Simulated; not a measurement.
Level of theory: DFT PBE, scalar-relativistic, plane waves, PAW. All cells share a 420 eV cutoff and Γ-centred k meshes spaced about 0.3 Å⁻¹ or finer (0.25 for metals, 2π included). No spin polarisation.

A is a structure of MgTe2 on record, a cell as deposited in COD. B is the lowest cell that a search over 30 trial structures found without seeing A, relaxed at this level.

A.

```
Mg Te
1.0
     7.02500    0.00000    0.00000
     0.00000    7.02500    0.00000
     0.00000    0.00000    7.02500
Mg Te
4 8
Direct
  0.00000 0.00000 0.00000
  0.50000 0.00000 0.50000
  0.50000 0.50000 0.00000
  0.00000 0.50000 0.50000
  0.38900 0.38900 0.38900
  0.11100 0.61100 0.88900
  0.88900 0.11100 0.61100
  0.61100 0.88900 0.11100
  0.61100 0.61100 0.61100
  0.88900 0.38900 0.11100
  0.11100 0.88900 0.38900
  0.38900 0.11100 0.88900
```

B.

```
Mg Te
1.0
     7.10887    0.00000    0.00000
     0.00000    7.10887    0.00000
     0.00000    0.00000    7.10887
Mg Te
4 8
Direct
  0.00000 0.00000 0.00000
  0.50000 0.00000 0.50000
  0.00000 0.50000 0.50000
  0.50000 0.50000 0.00000
  0.38672 0.38672 0.38672
  0.11328 0.61328 0.88672
  0.61328 0.88672 0.11328
  0.88672 0.11328 0.61328
  0.61328 0.61328 0.61328
  0.88672 0.38672 0.11328
  0.38672 0.11328 0.88672
  0.11328 0.88672 0.38672
```

**Question.** Relax A in the same way. Is it the structure of B, and which is lower?

**Answer.** A relaxes into the same structure; its volume changes by 3.6 % to 29.94 Å³/atom. The two are level, and the search found it.

Spin–orbit coupling, which can matter for Te, is left out. Some structure types and database cells were kept out of the candidates from the start, so a known form may be missing.

Cost: 3 of the runs behind this (PBE cell relaxation; inputs of 12 atoms) took 99 s to 2.3 min of wall time each, on one thread of Arm Neoverse V1. Launch command: `dft run input.yaml --threads 1 --pin off --max-ram 2560MiB --backend cpu --events-out ev --progress --plain --runs-dir out`. The hosts were shared, and the program was a development build.
